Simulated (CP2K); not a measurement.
# Si2Ni (P1) in CP2K: convergence with rel cutoff ry

Aim: find how far rel cutoff ry must go before the results for Si2Ni settle, at PBE. This setting moves, with any that are tied to it; all else stays.

Everything below comes from runs of CP2K 2026.2. Logs are shortened: lines on timing, memory, paths and dates and some standing lists are left out, and cuts for length are marked.

### 1 The cell of the first run

The typed cell holds 3 atoms: a = 3.823 Å, b = 3.823 Å, c = 3.823 Å, α = 60.00°, β = 60.00°, γ = 60.00°.

The cell isn't the ideal one: atoms moved at random, drawn with an rms of 0.02 Å.

### 2 With rel cutoff ry 20

si2ni_converge.inp

```
&GLOBAL
  PROJECT si2ni_converge
  RUN_TYPE ENERGY_FORCE
  PRINT_LEVEL LOW
&END GLOBAL
&FORCE_EVAL
  METHOD QS
  STRESS_TENSOR ANALYTICAL
  &DFT
    BASIS_SET_FILE_NAME BASIS_MOLOPT
    POTENTIAL_FILE_NAME GTH_POTENTIALS
    UKS T
    MULTIPLICITY 3
    &MGRID
      CUTOFF 600
      REL_CUTOFF 20
      NGRIDS 5
    &END MGRID
    &QS
      METHOD GPW
      EPS_DEFAULT 1.0E-9
    &END QS
    &KPOINTS
      SCHEME MONKHORST-PACK 7 7 7
      GAMMA_CENTERED T
      SYMMETRY T
      SYMMETRY_BACKEND SPGLIB
    &END KPOINTS
    &SCF
      SCF_GUESS ATOMIC
      EPS_SCF 1.0E-6
      MAX_SCF 150
      ADDED_MOS 15 17
      CHOLESKY OFF
      EPS_EIGVAL 1.0E-7
      &DIAGONALIZATION ON
        ALGORITHM STANDARD
      &END DIAGONALIZATION
      &MIXING ON
        METHOD BROYDEN_MIXING
        ALPHA 0.2
        BETA 1.5
        NBUFFER 10
      &END MIXING
      &SMEAR ON
        METHOD FERMI_DIRAC
        ELECTRONIC_TEMPERATURE [K] 116.045
      &END SMEAR
    &END SCF
    &XC
      &XC_FUNCTIONAL
        &GGA_X_PBE
        &END GGA_X_PBE
        &GGA_C_PBE
        &END GGA_C_PBE
      &END XC_FUNCTIONAL
    &END XC
    &PRINT
      &KPOINTS ON
      &END KPOINTS
      &MULLIKEN ON
      &END MULLIKEN
      &MO ON
        ENERGIES T
        OCCUPATION_NUMBERS T
        &EACH
          QS_SCF 0
        &END EACH
        ADD_LAST NUMERIC
      &END MO
    &END PRINT
  &END DFT
  &SUBSYS
    &CELL
      ABC 3.8226192591 3.8226192591 3.8226192590
      ALPHA_BETA_GAMMA 60.0000000005 60.0000000003 60.0000000008
      PERIODIC XYZ
    &END CELL
    &COORD
      SCALED
      Ni  0.0090550000 -0.0006220000 -0.0088050000
      Si  0.7520150000 0.7485130000 0.7523880000
      Si  0.2502090000 0.2580690000 0.2412020000
    &END COORD
    &KIND Ni
      BASIS_SET DZVP-MOLOPT-SR-GTH-q18
      POTENTIAL GTH-PBE-q18
      MAGNETIZATION 1.0
    &END KIND
    &KIND Si
      BASIS_SET DZVP-MOLOPT-SR-GTH-q4
      POTENTIAL GTH-PBE-q4
    &END KIND
    &PRINT
      &ATOMIC_COORDINATES ON
      &END ATOMIC_COORDINATES
      &CELL ON
      &END CELL
    &END PRINT
  &END SUBSYS
  &PRINT
    &FORCES ON
    &END FORCES
    &STRESS_TENSOR ON
    &END STRESS_TENSOR
  &END PRINT
&END FORCE_EVAL
```

Potentials or basis: GTH_POTENTIALS Ni GTH-PBE-q18, Si GTH-PBE-q4; DZVP-MOLOPT-SR-GTH basis.

Run with:

```console
$ OMP_NUM_THREADS=1 cp2k.psmp -i si2ni_converge.inp -o si2ni_converge.out
```

si2ni_converge.out:

```text

 CP2K| version string:                                       CP2K version 2026.2
 CP2K| Input file name                                        si2ni_converge.inp

 GLOBAL| Force Environment number                                              1
 GLOBAL| Basis set file name                                        BASIS_MOLOPT
 GLOBAL| Potential file name                                      GTH_POTENTIALS
 GLOBAL| MM Potential file name                                     MM_POTENTIAL
 GLOBAL| Coordinate file name                                      __STD_INPUT__
 GLOBAL| Method name                                                        CP2K
 GLOBAL| Project name                                             si2ni_converge
 GLOBAL| Run type                                                   ENERGY_FORCE
 GLOBAL| FFT library                                                       FFTW3
[... 6 lines left out ...]
 GLOBAL| Total number of message passing processes                             1
 GLOBAL| Number of threads for this process                                    1
 GLOBAL| CPU model name                                                  UNKNOWN

 CELL| Volume [angstrom^3]:                                            39.497366
 CELL| Vector a [angstrom]:       3.823     0.000     0.000   |a| =     3.822619
 CELL| Vector b [angstrom]:       1.911     3.310     0.000   |b| =     3.822619
 CELL| Vector c [angstrom]:       1.911     1.103     3.121   |c| =     3.822619
 CELL| Angle (b,c), alpha [degree]:                                    60.000000
 CELL| Angle (a,c), beta  [degree]:                                    60.000000
 CELL| Angle (a,b), gamma [degree]:                                    60.000000
 CELL| Numerically orthorhombic:                                              NO
 CELL| Periodicity                                                           XYZ

 CELL_REF| Volume [angstrom^3]:                                        39.497366
 CELL_REF| Vector a [angstrom     3.823     0.000     0.000   |a| =     3.822619
 CELL_REF| Vector b [angstrom     1.911     3.310     0.000   |b| =     3.822619
 CELL_REF| Vector c [angstrom     1.911     1.103     3.121   |c| =     3.822619
 CELL_REF| Angle (b,c), alpha [degree]:                                60.000000
 CELL_REF| Angle (a,c), beta  [degree]:                                60.000000
 CELL_REF| Angle (a,b), gamma [degree]:                                60.000000
 CELL_REF| Numerically orthorhombic:                                          NO
 CELL_REF| Periodicity                                                       XYZ
[... 9 lines left out ...]
 TOTAL NUMBERS AND MAXIMUM NUMBERS

  Total number of            - Atomic kinds:                                   2
                             - Atoms:                                          3
                             - Shell sets:                                     3
                             - Shells:                                        18
                             - Primitive Cartesian functions:                 14
                             - Cartesian basis functions:                     59
                             - Spherical basis functions:                     52

  Maximum angular momentum of- Orbital basis functions:                        3
                             - Local part of the GTH pseudopotential:          2
                             - Non-local part of the GTH pseudopotential:      3

[... 122 lines left out ...]
    15 Broy./Diag. 0.20E+00    7.7     0.00019075      -177.2159451389 -9.55E-04
    16 Broy./Diag. 0.20E+00    7.7     0.00001784      -177.2160016178 -5.65E-05
    17 Broy./Diag. 0.20E+00    7.7     0.00007119      -177.2158630051  1.39E-04
    18 Broy./Diag. 0.20E+00    7.6     0.00001835      -177.2159220460 -5.90E-05
    19 Broy./Diag. 0.20E+00    7.7     0.00011692      -177.2159328744 -1.08E-05
    20 Broy./Diag. 0.20E+00    7.7     0.00004116      -177.2159313588  1.52E-06
    21 Broy./Diag. 0.20E+00    7.6     0.00013487      -177.2159323742 -1.02E-06
    22 Broy./Diag. 0.20E+00    7.7     0.00000267      -177.2159325312 -1.57E-07
    23 Broy./Diag. 0.20E+00    7.6     0.00000254      -177.2159337625 -1.23E-06
    24 Broy./Diag. 0.20E+00    7.7     0.00000072      -177.2159343751 -6.13E-07

  *** SCF run converged in    24 steps ***

  Electronic density on regular grids:        -25.9999997363        0.0000002637
  Core density on regular grids:               25.9999999827       -0.0000000173
  Total charge density on r-space grids:        0.0000002465
  Total charge density g-space grids:           0.0000002465

  Overlap energy of the core charge distribution:               0.00000000000054
  Self energy of the core charge distribution:               -281.65516352695784
  Core Hamiltonian energy:                                     77.38163901547529
  Hartree energy:                                              46.51998681680591
  Exchange-correlation energy:                                -19.46237232979711
  Electronic entropic energy:                                  -0.00002435065041
  Fermi energy:                                                 0.39786516112404

  Total energy:                                              -177.21593437510413
  Total energy (extrapolated to T->0):                       -177.21592219977893

 MO| ALPHA EIGENVALUES AND OCCUPATION NUMBERS FOR K POINT 1
 MO|
 MO|  Index      Eigenvalue [a.u.]        Eigenvalue [eV]             Occupation
 MO|      1              -3.538484             -96.287042               1.000000
 MO|      2              -1.944677             -52.917359               1.000000
 MO|      3              -1.944337             -52.908090               1.000000
 MO|      4              -1.943675             -52.890074               1.000000
 MO|      5              -0.016136              -0.439089               1.000000
 MO|      6               0.055019               1.497148               1.000000
[... 482 lines left out ...]
 MO|     28               1.210142              32.929632               0.000000
 MO|     29               1.310375              35.657123               0.000000
 MO| Sum:                                                              13.000000
 MO| E(Fermi):            0.397865 a.u.         10.826462 eV
 MO| Band gap:            0.018563 a.u.          0.505126 eV

 [... the levels of further k-points ...]

  Integrated spin density:                                         -0.0000092535
  Integrated absolute spin density:                                 0.0000113862

 !-----------------------------------------------------------------------------!
                     Mulliken Population Analysis

 #  Atom  Element  Kind  Atomic population (alpha,beta) Net charge  Spin moment
       1     Ni       1         9.635090     9.635094    -1.270184    -0.000005
       2     Si       2         1.682409     1.682411     0.635181    -0.000002
       3     Si       2         1.682497     1.682500     0.635003    -0.000002
 # Total charge and spin       12.999995    13.000005    -0.000000    -0.000009

 !-----------------------------------------------------------------------------!

 ENERGY| Total FORCE_EVAL ( QS ) energy [hartree]           -177.215933131644164

 FORCES| Atomic forces [hartree/bohr]
 FORCES|   Atom     x               y               z               |f|
 FORCES|      1 -2.49186999E-03  4.18334228E-03  3.35825711E-03   5.91503672E-03
 FORCES|      2  1.12885174E-04  1.16266867E-04 -5.55280024E-03   5.55516440E-03
 FORCES|      3  2.29280807E-03 -4.16200990E-03  2.34725379E-03   5.29989581E-03
 FORCES| Sum    -8.61767482E-05  1.37599246E-04  1.52710659E-04
 FORCES| Total atomic force                                       2.22891296E-04

 STRESS| Analytical stress tensor [bar]
 STRESS|                        x                   y                   z
 STRESS|      x        3.34084945301E+04   2.34567331074E+03   1.23252446442E+03
 STRESS|      y        2.34567331074E+03   4.47040899356E+04  -3.72815756470E+03
 STRESS|      z        1.23252446442E+03  -3.72815756470E+03   1.91639687464E+04
 STRESS| 1/3 Trace                                             3.24255177374E+04
 STRESS| Determinant                                           2.79620559470E+13

 STRESS| Eigenvectors and eigenvalues of the analytical stress tensor [bar]
 STRESS|                        1                   2                   3
 STRESS| Eigenvalues   1.84677589756E+04   3.31910794420E+04   4.56177147946E+04
 STRESS|      x          -0.104519122042      0.979099891963      0.174468205370
 STRESS|      y           0.149068798393     -0.158023785945      0.976118320913
 STRESS|      z           0.983287468889      0.128030795643     -0.129436737033
```

Run time: 3.3 min. Hardware: 1 thread of Arm Neoverse N1, shared host; peak memory 0.5 GiB.

What came out:

```
Free energy      : -4822.2908 eV
Pressure         : 3.2 GPa
Largest force    : 0.304 eV/Å
Net moment       : 0.00 μB per cell
Absolute moment  : 0.00 μB per cell
Mulliken charges : Ni -1.27; Si +0.64 e
```

### 3 With rel cutoff ry 30

si2ni_converge.inp: that of step 2 with these lines changed.

```diff
@@ -15,3 +15,3 @@
       CUTOFF 600
-      REL_CUTOFF 20
+      REL_CUTOFF 30
       NGRIDS 5
```

Potentials or basis: GTH_POTENTIALS Ni GTH-PBE-q18, Si GTH-PBE-q4; DZVP-MOLOPT-SR-GTH basis.

Run with:

```console
$ OMP_NUM_THREADS=1 cp2k.psmp -i si2ni_converge.inp -o si2ni_converge.out
```

Run time: 3.7 min. Hardware: 1 thread of Arm Neoverse N1, shared host; peak memory 0.5 GiB.

What came out:

* Free energy: -4822.2939 eV
* Pressure: 3.3 GPa
* Largest force: 0.288 eV/Å
* Net moment: 0.00 μB per cell
* Absolute moment: 0.00 μB per cell
* Mulliken charges: Ni -1.27; Si +0.64 e

### 4 With rel cutoff ry 40

si2ni_converge.inp: that of step 3 with these lines changed.

```diff
@@ -15,3 +15,3 @@
       CUTOFF 600
-      REL_CUTOFF 30
+      REL_CUTOFF 40
       NGRIDS 5
```

Run with:

```console
$ OMP_NUM_THREADS=1 cp2k.psmp -i si2ni_converge.inp -o si2ni_converge.out
```

It took 4.1 min on 1 thread of Arm Neoverse N1, shared host; peak memory 0.5 GiB.

What came out:

* Free energy: -4822.2955 eV
* Pressure: 3.3 GPa
* Largest force: 0.289 eV/Å
* Net moment: 0.00 μB per cell
* Absolute moment: 0.00 μB per cell
* Mulliken charges: Ni -1.27; Si +0.64 e

### 5 With rel cutoff ry 50

si2ni_converge.inp: that of step 4 with these lines changed.

```diff
@@ -15,3 +15,3 @@
       CUTOFF 600
-      REL_CUTOFF 40
+      REL_CUTOFF 50
       NGRIDS 5
```

Run with:

```console
$ OMP_NUM_THREADS=1 cp2k.psmp -i si2ni_converge.inp -o si2ni_converge.out
```

Wall time 4.5 min (1 thread of Arm Neoverse N1, shared host); peak memory 0.5 GiB.

What came out:

```
Free energy      : -4822.2954 eV
Pressure         : 3.3 GPa
Largest force    : 0.288 eV/Å
Net moment       : 0.00 μB per cell
Absolute moment  : 0.00 μB per cell
Mulliken charges : Ni -1.27; Si +0.64 e
```

### 6 With rel cutoff ry 60

si2ni_converge.inp: that of step 5 with these lines changed.

```diff
@@ -15,3 +15,3 @@
       CUTOFF 600
-      REL_CUTOFF 50
+      REL_CUTOFF 60
       NGRIDS 5
```

Potentials or basis: GTH_POTENTIALS Ni GTH-PBE-q18, Si GTH-PBE-q4; DZVP-MOLOPT-SR-GTH basis.

Run with:

```console
$ OMP_NUM_THREADS=1 cp2k.psmp -i si2ni_converge.inp -o si2ni_converge.out
```

It took 4.6 min on 1 thread of Arm Neoverse N1, shared host; peak memory 0.5 GiB.

Results (log left out):

```yaml
Free_energy: -4822.2955 eV
Pressure: 3.3 GPa
Largest_force: 0.288 eV/Å
Net_moment: 0.00 μB per cell
Absolute_moment: 0.00 μB per cell
Mulliken_charges: Ni -1.27; Si +0.64 e
```

### 7 With rel cutoff ry 80

si2ni_converge.inp: that of step 6 with these lines changed.

```diff
@@ -15,3 +15,3 @@
       CUTOFF 600
-      REL_CUTOFF 60
+      REL_CUTOFF 80
       NGRIDS 5
```

Run with:

```console
$ OMP_NUM_THREADS=1 cp2k.psmp -i si2ni_converge.inp -o si2ni_converge.out
```

Wall time 5.4 min (1 thread of Arm Neoverse N1, shared host); peak memory 0.5 GiB.

Results (log left out):

```yaml
Free_energy: -4822.2955 eV
Pressure: 3.3 GPa
Largest_force: 0.288 eV/Å
Net_moment: 0.00 μB per cell
Absolute_moment: 0.00 μB per cell
Mulliken_charges: Ni -1.27; Si +0.64 e
```

### 8 With rel cutoff ry 100

si2ni_converge.inp: that of step 7 with these lines changed.

```diff
@@ -15,3 +15,3 @@
       CUTOFF 600
-      REL_CUTOFF 80
+      REL_CUTOFF 100
       NGRIDS 5
```

Run with:

```console
$ OMP_NUM_THREADS=1 cp2k.psmp -i si2ni_converge.inp -o si2ni_converge.out
```

Wall time 5.6 min (1 thread of Arm Neoverse N1, shared host); peak memory 0.5 GiB.

It converged, with:

```
Free energy      : -4822.2955 eV
Pressure         : 3.3 GPa
Largest force    : 0.288 eV/Å
Net moment       : 0.00 μB per cell
Absolute moment  : 0.00 μB per cell
Mulliken charges : Ni -1.27; Si +0.64 e
```

### 9 Result

| rel cutoff ry | energy less the tightest run, at zero smearing (meV/atom) | pressure (GPa) | largest force (eV/Å) | SCF cycles | CPU time (s) | peak memory (GiB) |
| --- | --- | --- | --- | --- | --- | --- |
| 20 | 1.56 | 3.24 | 0.304 | 24 | 200 | 0.5 |
| 30 | 0.51 | 3.26 | 0.288 | 26 | 220 | 0.5 |
| 40 | 0.00 | 3.30 | 0.289 | 26 | 250 | 0.5 |
| 50 | 0.00 | 3.30 | 0.288 | 26 | 270 | 0.5 |
| 60 | 0.00 | 3.30 | 0.288 | 26 | 280 | 0.5 |
| 80 | 0.00 | 3.30 | 0.288 | 26 | 320 | 0.5 |
| 100 | 0.00 | 3.30 | 0.288 | 26 | 330 | 0.5 |

Against the tightest run, the energy stays within 1 meV/atom from 30 on; the pressure stays within 0.1 GPa from 20 on; the largest force stays within 0.005 eV/Å from 30 on. The tightest run that finished is the yardstick and may itself not be fully converged.

Caveats: the basis of atomic orbitals isn't converged, which shifts pressures, moduli and gaps.
